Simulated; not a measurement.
## LiSbWO₆: do the settings matter for the field gradients?

Cell: a computed structure from the Materials Project (it need not be an observed phase).

Space group Imma (No. 74); a = 7.2087, b = 7.4259, c = 10.3456 Å.

```csv
site,Wyckoff,site symmetry,x,y,z
Li,4b,2/m..,0.0000,0.0000,0.5000
Sb,4d,.2/m.,0.2500,0.2500,0.7500
W,4a,2/m..,0.0000,0.5000,0.0000
O7,16j,1,0.1941,0.4437,0.8777
O8,4e,mm2,0.0000,0.2500,0.6656
O15,4e,mm2,0.5000,0.2500,0.4451
```

One atom of each set is listed; the run and its k-mesh use a cell of 18 atoms with edges of 7.32, 7.32, 7.32 Å.

Reference run. The numbers come from a DFT calculation (PBE, plane waves and PAW, scalar-relativistic, 420 eV cutoff, Γ-centred 5×5×5 k-points, Fermi–Dirac smearing 0.02 eV).

(1) The input is changed as follows: `hamiltonian.hubbard`: not typed → {sites: [{species: W, l: d, u_eff: 1.0}], double_counting: fll}. What happens to V_zz (10²¹ V/m²) and η?

## Answers

(1) 

| site | V_zz reference | η reference | V_zz changed | η changed |
| --- | --- | --- | --- | --- |
| Li | 0.22 | 0.31 | 0.22 | 0.31 |
| Sb | -2.06 | 0.94 | -2.05 | 0.96 |
| W | 8.13 | 0.71 | 8.14 | 0.71 |
| O7 | 8.03 | 0.20 | 8.06 | 0.21 |
| O8 | -10.05 | 0.82 | -10.06 | 0.82 |
| O15 | 3.28 | 0.37 | 3.41 | 0.35 |

The largest change of V_zz is on O15, from 3.28 to 3.41. In per cent, |V_zz| changes by 0 on Sb, 0 on W, 0 to +4 on O (all sites that start above 0.5). SCF iterations: 9 and 12. New warnings: xc potential rough in thin density.

On the reference run: The largest force is 0.6 eV/Å, so the atoms aren't at the calculated equilibrium and relaxing them would move these values. Without spin–orbit coupling the gradients at and beside W can be off by some per cent, at some sites by more. With these PAW files V_zz is typically within 2 to 3 % of all-electron values, but misses above 10 % occur on Li, Sb.

Cost: of two timed runs behind this (inputs of 18 atoms), the shorter took 55 s of wall time and the longer 74 s, on one thread of Arm Neoverse V2. Launch command: `dft run input.yaml --threads 1 --pin off --max-ram 2560MiB --backend cpu --events-out ev --progress --plain --runs-dir out`. The hosts were shared, so the times are rough. The program was a development build.
